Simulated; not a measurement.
# Gradients around a point defect in P2O5 with arsenic replacing O

Defect: arsenic replacing O, cell charge -1, 56 atoms; a supercell of P2O5 (space group Pnma) built from a structure deposited in the COD, with the ions relaxed around the defect (PBE).

Space group Cm (No. 8); a = 14.3600, b = 9.8800, c = 11.6938 Å, β = 127.88°.

| site | Wyckoff | site symmetry | x | y | z |
| --- | --- | --- | --- | --- | --- |
| P1 | 2a | m | 0.3855 | 0.0000 | 0.2479 |
| P2 | 2a | m | 0.8909 | 0.0000 | 0.2623 |
| P3 | 4b | 1 | 0.8585 | 0.2445 | 0.7423 |
| P5 | 2a | m | 0.1130 | 0.5000 | 0.7599 |
| P6 | 2a | m | 0.1105 | 0.0000 | 0.7356 |
| P7 | 4b | 1 | 0.6406 | 0.2492 | 0.2520 |
| P9 | 2a | m | 0.4940 | 0.5000 | 0.1038 |
| P10 | 2a | m | 0.5031 | 0.0000 | 0.1091 |
| P11 | 4b | 1 | 0.2528 | 0.2516 | 0.8975 |
| P13 | 2a | m | 0.3509 | 0.0000 | 0.6018 |
| P14 | 2a | m | 0.8489 | 0.0000 | 0.5865 |
| P15 | 4b | 1 | 0.9041 | 0.2567 | 0.4089 |
| As | 2a | m | 0.2160 | 0.0000 | 0.0841 |
| O18 | 2a | m | 0.7661 | 0.0000 | 0.1392 |
| O19 | 4b | 1 | 0.9840 | 0.2422 | 0.8623 |
| O21 | 2a | m | 0.1209 | 0.5000 | 0.6421 |
| O22 | 2a | m | 0.1179 | 0.0000 | 0.6173 |
| O23 | 4b | 1 | 0.6355 | 0.2495 | 0.3724 |
| O25 | 2a | m | 0.4834 | 0.5000 | 0.2293 |
| O26 | 2a | m | 0.5013 | 0.0000 | 0.2403 |
| O27 | 4b | 1 | 0.2651 | 0.2642 | 0.7726 |
| O29 | 2a | m | 0.9882 | 0.5000 | 0.7284 |
| O30 | 2a | m | 0.9870 | 0.0000 | 0.7077 |
| O31 | 4b | 1 | 0.7651 | 0.2563 | 0.2849 |
| O33 | 4b | 1 | 0.9430 | 0.1258 | 0.3676 |
| O34 | 4b | 1 | 0.4559 | 0.1256 | 0.3776 |
| O35 | 4b | 1 | 0.8068 | 0.3758 | 0.6427 |
| O36 | 4b | 1 | 0.8060 | 0.8768 | 0.6296 |
| O37 | 4b | 1 | 0.1683 | 0.3736 | 0.8668 |
| O38 | 4b | 1 | 0.1636 | 0.8713 | 0.8380 |
| O39 | 4b | 1 | 0.0743 | 0.1276 | 0.1416 |
| O40 | 4b | 1 | 0.5874 | 0.1254 | 0.1425 |
| O49 | 2a | m | 0.3989 | 0.0000 | 0.9553 |
| O50 | 2a | m | 0.3896 | 0.5000 | 0.9509 |
| O51 | 4b | 1 | 0.3583 | 0.7522 | 0.0482 |
| O53 | 2a | m | 0.8044 | 0.5000 | 0.4503 |
| O54 | 2a | m | 0.7985 | 0.0000 | 0.4335 |
| O55 | 4b | 1 | 0.9461 | 0.2486 | 0.5598 |

One atom of each set is listed; the run and its k-mesh use a cell of 56 atoms with edges of 8.72, 11.69, 10.47 Å.

Computed with an electronic-structure code: DFT, PBE, plane waves and PAW, scalar-relativistic, 420 eV cutoff, Γ-centred 3×3×3 k-points, Fermi–Dirac smearing 0.01 eV, cell charge -1.

V_zz is the principal component of the electric field gradient with the largest magnitude, η = (V_xx − V_yy)/V_zz and C_Q = eQV_zz/h.

Moments used: Q(75As) = 311.0 mb; Q(17O) = -25.58 mb. A dash for C_Q marks nuclei without such a moment.

The last gradient column comes from a run on the pure host: its own cell of 28 atoms at the same lattice, PBE, 3×5×4 k-points, ions relaxed with PBE. Small differences can come from the two k-meshes.

Problem. List the sites by distance from the defect with their parameters.

Solution. The run is not spin-polarised.

| site | atoms alike | distance (Å) | V_zz (10²¹ V/m²) | η | C_Q (MHz) | V_zz (η) in the pure host |
| --- | --- | --- | --- | --- | --- | --- |
| As | 1 | 0.00 | 23.6 | 0.16 | 177 | O 7.51 (0.15) |
| P1 | 1 | 1.97 | 1.82 | 0.73 | – | -5.97 (0.05) |
| O38 | 2 | 2.79 | 15.86 | 0.16 | -9.81 | 15.05 (0.30) |
| O39 | 2 | 2.80 | 15.55 | 0.16 | -9.62 | 15.05 (0.30) |
| O31 | 2 | 3.13 | 15.32 | 0.22 | -9.48 | 15.02 (0.27) |
| O34 | 2 | 3.27 | 13.36 | 0.46 | -8.26 | 15.05 (0.30) |
| O26 | 1 | 3.31 | 13.16 | 0.43 | -8.14 | 15.02 (0.27) |
| P9 | 1 | 3.33 | -6.65 | 0.11 | – | -6.82 (0.18) |
| P6 | 1 | 3.37 | -6.25 | 0.03 | – | -5.97 (0.05) |
| O51 | 2 | 3.38 | 8.56 | 0.13 | -5.29 | 8.53 (0.16) |
| O30 | 1 | 3.52 | 15.23 | 0.32 | -9.42 | 15.02 (0.27) |
| P11 | 2 | 3.56 | -7.08 | 0.16 | – | -6.82 (0.18) |
| P10 | 1 | 3.95 | -6.98 | 0.19 | – | -6.82 (0.18) |
| P5 | 1 | 5.84 | -6.02 | 0.10 | – | -5.97 (0.05) |
| O54 | 1 | 6.05 | 8.31 | 0.15 | -5.14 | 8.53 (0.16) |

The nearest sites are listed, then the nearest (where missing) and the farthest of each element, and those where the tensor moves most: 15 of 38 sites, with |V_zz| up to 15.11 on the others.

Against the pure host, among the host's own atoms, the gradient tensor moves most on P1 at 1.97 Å, by 4.40 along its most changed direction (V_zz from -5.97 to 1.82, now along another axis); on O54, the farthest listed (6.05 Å), it moves by 1.45. On P1 the largest value lies along another axis than in the host, so the two V_zz can't be compared directly.

The impurity has 1 P at 1.97 Å. It stands 0.6 Å off the host's site.

The defect repeats with the cell of 56 atoms, so it feels its images. P5 and O54 lie about as near to a second image as to the first, so V_zz and η there (zeros too) aren't those beside a lone defect. The relaxation keeps the site symmetry m of the start, so the impurity can move only within its mirror plane; a start off the site could end lower. A uniform background compensates the cell's charge. The cell keeps the host's lattice, and with the defect in it the PBE pressure is 6 GPa (in a charged cell this depends on the convention for the mean potential).

Timing: of two timed runs behind this (inputs of 28 to 56 atoms), the shorter took 3.3 min of wall time and the longer 9.2 min, on 4 threads of Arm Neoverse N1 or Arm Neoverse V2. Launch command: `dft run input.yaml --threads 4 --pin off --max-ram 8192MiB --backend cpu --events-out ev --progress --plain --runs-dir out`. The machines were shared, and the program was a development build.
